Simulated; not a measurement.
Space group R-3m:H (No. 166). a = 3.486 Å, b = 3.486 Å, c = 28.001 Å, α = 90.00°, β = 90.00°, γ = 120.00°
```
atom site symmetry x y z
  Zr    6c        3m  0.3333  0.6667  0.8750
  Br    6c        3m  0.6667  0.3333  0.7241
```

Equation of state of this ZrBr structure (not necessarily the ground state), with shape and atoms relaxed at each volume where symmetry leaves them free. It has no gap at any of these volumes. These are results of an electronic-structure code, DFT PBE+D3(BJ), scalar-relativistic, plane waves, PAW, not measurements.

Plane waves to 420 eV, a k mesh through Γ of 15×15×15 on the computed 4-atom cell and Gaussian smearing (0.10 eV); no spin polarisation.

| V (Å³/atom) | E − E(largest V) (meV/atom) | P (GPa) |
| --- | --- | --- |
| 21.614 | 47.65 | 8.33 |
| 22.351 | 16.22 | 5.44 |
| 23.088 | -3.29 | 3.13 |
| 23.825 | -13.37 | 1.32 |
| 24.562 | -16.28 | 0.01 |
| 25.299 | -14.13 | -0.87 |
| 26.035 | -8.89 | -1.35 |
| 27.018 | 0.00 | -1.47 |

Question: Fit a third-order Birch–Murnaghan equation to E(V).

Answer: V0 = 24.60 Å³/atom, B0 = 34 GPa, B0' = 11.8. B0' is unusual or poorly fixed by this range.

Timing: 8 of the runs behind this (inputs of 4 atoms) needed 2.1 to 3.2 min of wall time each (median 2.4 min), on one thread of Arm Neoverse V1 (where recorded). Some hosts were shared, and the program was a development build.
